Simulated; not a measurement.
Runs of the program on TiAs. The structure is hexagonal, space group P6_3/mmc (No. 194). Conventional cell: a = 3.680 Å, b = 3.680 Å, c = 6.024 Å, α = 90.00°, β = 90.00°, γ = 120.00°. As (site symmetry -6m2) is surrounded by 6 Ti at 2.60 Å. Ti (site symmetry -3m) is surrounded by 6 As at 2.60 Å. The cell is a database's computed one.

| task | level | cell | points for each segment of the path | gap on the mesh (eV) | pressure (GPa) | relaxed volume (Å³/atom) |
| --- | --- | --- | --- | --- | --- | --- |
| band structure | HSE06 | as given | 4 | none | -2.5 | - |
| relaxation of cell and atoms | HSE06 | relaxed | - | none | 0.0 | 17.30 |
| single point | PBE0 | as given | - | none | -2.9 | - |
| relaxation of cell and atoms | PBE0 | relaxed | - | none | 0.0 | (a) |

Alike in all rows: potentials or basis built-in PAW; no spin polarisation; k mesh 6 × 6 × 4; cutoff (eV) 420; smearing fermi-dirac 0.05 eV.

**Question.** Fill in the values left out.

**Answer.** (a) 17.25.

Caveats: the PAW data sets come from PBE, with cores solved anew for the run's functional, which leaves a small shift of forces and pressure; the thresholds are loose for stress (some runs); the plane-wave basis is chosen anew once the cell has moved, so the energies of steps on either side of that aren't comparable (some runs).

A k mesh can miss the band edges, and the runs leave out spin-orbit coupling on As.

A gap of «none» marks a metal or a gap under the smearing width.

Wall-clock times with 4 atoms in the input: PBE0 single point, 2 min; HSE06 cell relaxation, 2.3 min; HSE06 band structure, 2.4 min; PBE0 cell relaxation, 3.2 min. They ran on one NVIDIA H100 GPU, with 2 threads of AMD EPYC 7R13 (Zen 3). The times give a sense of scale, and aren't a controlled comparison. The hosts were shared, so the times are rough. The program was a development build.
